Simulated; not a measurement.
Method: DFT PBEsol, scalar-relativistic, plane waves, PAW.

Structure of NbRu3:

```
CELL_PARAMETERS angstrom
3.85113 0.00000 0.00000
0.00000 3.85113 0.00000
0.00000 0.00000 3.85113
ATOMIC_POSITIONS crystal
Nb 0.00000 0.00000 0.00000
Ru 0.00000 0.50000 0.50000
Ru 0.50000 0.00000 0.50000
Ru 0.50000 0.50000 0.00000
```

Settings: cutoff 420 eV, Γ-centred mesh 12×12×12 on the computed 4-atom cell, Gaussian smearing of 0.10 eV; no spin polarisation.

Levels along Γ–X–M–Γ–R–X | R–M, in eV from the Fermi level, sorted by energy at each point. Points in fractions of the primitive reciprocal vectors: Γ (0.000 0.000 0.000), X (0.000 0.500 0.000), M (0.500 0.500 0.000), R (0.500 0.500 0.500).
```tsv
point	k (1/Å, with 2π)	band 27	band 28	band 29	band 30	band 31	band 32	band 33
Γ	0.000	0.49	0.49	1.85	2.39	2.39	2.39	3.75
-	0.117	0.43	0.51	1.78	2.04	2.04	2.39	3.46
-	0.233	0.24	0.54	1.29	1.29	1.57	2.39	2.79
-	0.350	-0.04	0.45	0.45	0.58	1.24	1.92	2.39
-	0.466	-0.39	-0.35	-0.35	0.54	0.91	0.99	2.35
-	0.583	-0.74	-0.74	-0.73	0.13	0.18	0.86	1.79
-	0.699	-0.99	-0.54	-0.54	-0.53	-0.19	0.90	1.33
X	0.816	-1.08	-0.79	-0.41	-0.41	-0.34	0.92	1.13
-	0.932	-1.19	-1.05	-0.41	-0.32	-0.19	0.64	1.09
-	1.049	-1.45	-1.42	-0.40	-0.29	0.04	0.33	0.97
-	1.165	-1.77	-1.75	-0.38	-0.30	0.03	0.12	0.76
-	1.282	-2.07	-2.00	-0.41	-0.33	-0.30	-0.02	0.51
-	1.398	-2.32	-2.10	-0.65	-0.60	-0.34	-0.25	0.25
-	1.515	-2.49	-1.99	-0.91	-0.84	-0.73	-0.15	0.07
M	1.631	-2.64	-1.84	-1.01	-0.96	-0.96	-0.10	0.00
-	1.796	-2.49	-1.94	-0.92	-0.76	-0.46	-0.26	0.19
-	1.961	-1.96	-1.62	-0.75	-0.64	-0.28	0.30	0.66
-	2.126	-1.23	-1.10	-1.03	-0.48	0.29	0.87	1.20
-	2.291	-0.84	-0.31	-0.15	-0.04	0.88	0.97	1.68
-	2.456	0.17	0.44	0.46	0.74	1.40	1.81	2.06
-	2.620	0.40	0.48	1.65	1.81	1.81	2.30	3.15
Γ	2.785	0.49	0.49	1.85	2.39	2.39	2.39	3.75
-	2.987	0.42	0.42	1.54	1.54	1.61	2.27	2.81
-	3.189	0.09	0.09	0.26	0.26	0.87	1.24	2.15
-	3.391	-1.21	-1.21	-0.10	-0.07	0.03	0.03	1.95
-	3.593	-1.49	-1.49	-1.01	-0.57	-0.44	-0.44	1.84
-	3.794	-1.17	-1.17	-0.93	-0.75	-0.75	0.09	1.94
-	3.996	-1.46	-1.46	0.31	0.49	0.49	1.13	1.91
R	4.198	-1.51	-1.51	0.99	1.65	1.65	1.65	1.89
-	4.363	-1.53	-1.45	0.50	0.74	0.79	1.22	1.87
-	4.528	-1.49	-1.21	-0.60	-0.29	-0.12	0.27	1.79
-	4.692	-1.36	-1.31	-1.24	-1.11	-0.89	-0.26	1.68
-	4.857	-1.77	-1.47	-0.96	-0.88	-0.78	0.16	1.58
-	5.022	-1.59	-1.56	-0.69	-0.42	-0.23	0.30	1.60
-	5.187	-1.27	-1.18	-0.48	-0.32	-0.03	0.41	1.36
X	5.352	-1.08	-0.79	-0.41	-0.41	-0.34	0.92	1.13
R	5.352	-1.51	-1.51	0.99	1.65	1.65	1.65	1.89
-	5.468	-1.55	-1.47	0.73	1.09	1.09	1.34	1.83
-	5.585	-1.65	-1.34	0.15	0.41	0.41	0.69	1.63
-	5.701	-1.69	-1.13	-0.55	-0.28	-0.28	-0.03	1.33
-	5.818	-1.52	-1.27	-0.93	-0.93	-0.85	-0.73	0.96
-	5.934	-1.72	-1.47	-1.33	-1.18	-1.18	-0.54	0.55
-	6.051	-2.28	-1.72	-1.17	-1.03	-1.03	-0.24	0.18
M	6.168	-2.64	-1.84	-1.01	-0.96	-0.96	-0.10	0.00
```

Cost: 1 run of about 0.76 core-minutes, on Arm Neoverse V2 (shared hosts).